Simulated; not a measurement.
CuO:

```
CELL_PARAMETERS angstrom
1.99097 -2.15355 0.00000
1.99097 2.15355 0.00000
0.00000 0.00000 5.15593
ATOMIC_POSITIONS crystal
Cu 0.50000 0.00000 0.00000
Cu 0.00000 0.50000 0.50000
O 0.50000 0.50000 0.25000
O 0.50000 0.50000 0.75000
```

Measurements of this composition are mostly on another form, of space group No. 15.

| Quantity | Value |
| --- | --- |
| Program | unnamed code |
| Task | relaxation of cell and atoms |
| Functional | RPBE |
| Potentials or basis | built-in PAW |
| Cutoff | 420 eV (not typed: the program's choice for these potentials) |
| k mesh | 9 × 9 × 5 |
| Occupations | fermi-dirac, width 0.05 eV |
| Spin | no spin polarisation |

At the start: volume 11.05 Å³/atom.

Task: How do energy, volume and symmetry change on relaxing?

Result: It ends after 11 steps and the volume is 11.61 Å³/atom (+5.0 %); space group P4_2/mmc (No. 131, to 0.05 Å).

The path:
```tsv
step	energy change (eV)	largest force (eV/Å)	volume (Å³)
1	0.0000	0.0000	44.21
2	-0.0275	0.0000	45.24
3	-0.0357	0.0000	46.27
4	-0.0358	0.0000	46.31
5	-0.0360	0.0000	46.28
6	-0.0468	0.0000	46.28
7	-0.0473	0.0000	46.42
8	-0.0474	0.0000	46.44
9	-0.0480	0.0000	46.44
10	-0.0481	0.0000	46.44
11	-0.0482	0.0000	46.44
```

Final structure:
```yaml
crystal:
  lattice:
    - [2.11230, -2.11728, 0.00000]
    - [2.11230, 2.11728, 0.00000]
    - [0.00000, 0.00000, 5.19214]
  atoms:
    - { symbol: Cu, position: [0.50000, 0.00000, 0.00000] }
    - { symbol: Cu, position: [0.00000, 0.50000, 0.50000] }
    - { symbol: O, position: [0.50000, 0.50000, 0.25000] }
    - { symbol: O, position: [0.50000, 0.50000, 0.75000] }
```

Caveat: the plane-wave basis is chosen anew once the cell has moved, so the energies of steps on either side of that aren't comparable; the pressure holds a Pulay correction of +0.6 GPa for the finite cutoff; the run has no spin polarisation; the PAW data sets come from PBE, with cores solved anew for the run's functional, which leaves a small shift of forces and pressure.

Time and hardware: the RPBE cell relaxation behind this (4 atoms in its input) took 2.1 min of wall time on 2 threads of Intel Xeon at 2.5 GHz (Skylake/Cascade Lake), with a peak memory of 0.42 GiB. The command was `dft run input.yaml --threads 2 --pin off --max-ram 5632MiB --backend cpu --events-out ev --progress --plain --runs-dir out`. The host was shared with other jobs. The program was a development build.
